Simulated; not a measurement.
Notes on LaCuSO

```yaml
crystal:
  lattice:
    - [3.95733, 0.00000, 0.00000]
    - [0.00000, 3.95733, 0.00000]
    - [0.00000, 0.00000, 8.43447]
  atoms:
    - { symbol: O, position: [0.25000, 0.75000, 0.00000] }
    - { symbol: O, position: [0.75000, 0.25000, 0.00000] }
    - { symbol: S, position: [0.25000, 0.25000, 0.66100] }
    - { symbol: S, position: [0.75000, 0.75000, 0.33900] }
    - { symbol: La, position: [0.25000, 0.25000, 0.14780] }
    - { symbol: La, position: [0.75000, 0.75000, 0.85220] }
    - { symbol: Cu, position: [0.25000, 0.75000, 0.50000] }
    - { symbol: Cu, position: [0.75000, 0.25000, 0.50000] }
```

Level: r2SCAN, no spin polarisation; 500 eV; 7×7×3 Γ-centred mesh; fermi-dirac occupations (width 0.1 eV); the program, fixed geometry.

(1) Is it stable against the elements?

(2) Where is the largest force?

(3) Is there a gap, and of what kind?

(4) Give the Bader charges.

(5) Which orbitals make up the band edges?

Origin: a database entry at a rescaled volume. Caveats: f levels without a U or exact exchange are poorly placed.

Results:

(1) -2.26 eV an atom against the elements' usual phases (free molecules for gases, crystals otherwise, with no correction for O₂ or N₂), so it is bound against them; other compounds may still compete. Relaxing would lower it.

(2) The largest is on La5 (and as large on other atoms): 0.44 eV/Å, components (0.00, 0.00, 0.44). It makes 122° with the line to a nearest neighbour, O1 at 2.34 Å.

(3) The gap is 1.97 eV, direct at the points sampled.

(4) Bader charges in e: La +2.03, Cu +0.43, S -1.13, O -1.33. In the mean La gives up most and O takes most.

(5) Within 0.7 eV of the edges, the states project mainly on Cu d (52 %) and S p (38 %) below the gap and on La d (33 %), La f (25 %) and Cu s (12 %) above it.

Run time: the run behind this (8 atoms in its input) took 83 s (wall time) on one thread (processor not recorded). The program was a development build.
